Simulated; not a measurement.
Set up this calculation, as the native input.

```yaml
Task: single point
Functional: PBE
Potentials_or_basis: built-in PAW
Cutoff: "420 eV (not typed: the program's choice for these potentials)"
k_mesh: 9 × 9 × 5
Occupations: fermi-dirac, width 0.05 eV
Spin: no spin polarisation
```

The system is SrZn2N2.

```
CELL_PARAMETERS angstrom
3.57324 0.00000 0.00000
-1.78662 3.09451 0.00000
0.00000 0.00000 6.27883
ATOMIC_POSITIONS crystal
Sr 0.01395 0.02329 0.51016
Zn 0.33066 0.65919 0.87714
Zn 0.65584 0.33252 0.13346
N 0.33135 0.66852 0.22442
N 0.67570 0.33907 0.77453
```

The cell comes from a database or a generator and needn't be the stable form of this composition.

The cell isn't the ideal one: atoms moved at random, drawn with an rms of 0.05 Å.

These files were run (other wordings do the same):

input.yaml

```yaml
crystal:
  lattice:
    - [3.5732364352, 0.0, 0.0]
    - [-1.7866182176, 3.0945135266, 0.0]
    - [0.0, 0.0, 6.278829]
  atoms:
    - { symbol: Sr, position: [0.01395, 0.023285, 0.510158] }
    - { symbol: Zn, position: [0.330659, 0.659194, 0.877142] }
    - { symbol: Zn, position: [0.655842, 0.332518, 0.133463] }
    - { symbol: "N", position: [0.331346, 0.668518, 0.224422] }
    - { symbol: "N", position: [0.675695, 0.339073, 0.774535] }
hamiltonian:
  xc: pbe
  pseudopotentials: { kind: paw }
kpoints:
  mp_grid: { grid: [9, 9, 5] }
scf:
  occupations: { method: fermi_dirac, width: 0.05 }
output:
  forces: true
  stress: true
  eigenvalues: true
```

Potentials or basis: built-in PAW.

Run with:

```bash
$ dft run input.yaml --threads 2 --pin off --max-ram 5120MiB --backend cpu --events-out ev --progress --plain --runs-dir out
```

It gave:

- Pressure: -0.4 GPa
- Largest force: 0.346 eV/Å
- Band gap on the k mesh: 0.44 eV, direct

Caveat: odd divisions of the mesh miss points on the zone boundary, where band edges often lie, so the gap on the mesh can be too wide; the pressure holds a Pulay correction of +0.3 GPa for the finite cutoff.

Wall time 16 s on 2 threads of Arm Neoverse V2, with other jobs on the host, peak memory 0.54 GiB.
